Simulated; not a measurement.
Input of a run:

input.yaml

```yaml
crystal:
  lattice:
    - [0.0, 3.815, 3.815]
    - [3.815, 0.0, 3.815]
    - [3.815, 3.815, 0.0]
  atoms:
    - { symbol: W, position: [0.129061, 0.626613, 0.117239] }
    - { symbol: W, position: [0.129361, 0.134751, 0.617474] }
    - { symbol: W, position: [0.611231, 0.129486, 0.128226] }
    - { symbol: W, position: [0.126897, 0.123742, 0.140121] }
    - { symbol: Zr, position: [0.745621, 0.745442, 0.756348] }
    - { symbol: Zr, position: [0.49134, 0.503342, 0.492942] }
hamiltonian:
  xc: pbe
  pseudopotentials: { kind: paw }
kpoints:
  mp_grid: { grid: [6, 6, 6] }
scf:
  occupations: { method: fermi_dirac, width: 0.05 }
output:
  forces: true
  stress: true
  eigenvalues: true
```

Potentials or basis: built-in PAW.

Run with:

```sh
$ dft run input.yaml --threads 2 --pin off --max-ram 5120MiB --backend cpu --events-out ev --progress --plain --runs-dir out
```

Estimate the pressure.

3.0 GPa.

What does it give for the band gap on the k mesh?

None (metal or under the smearing width).

Stress tensor (GPa, compression positive):
```
2.94 0.03 0.07
0.03 2.89 0.24
0.07 0.24 3.03
```

Spin-orbit coupling is left out, which matters for the levels of W.

Time and hardware: the PBE single point behind this (6 atoms in its input) needed 10 s of wall time on 2 threads of Intel Xeon Platinum 8581C (Emerald Rapids), with a peak memory of 0.73 GiB. The host was shared with other jobs. The program was a development build.
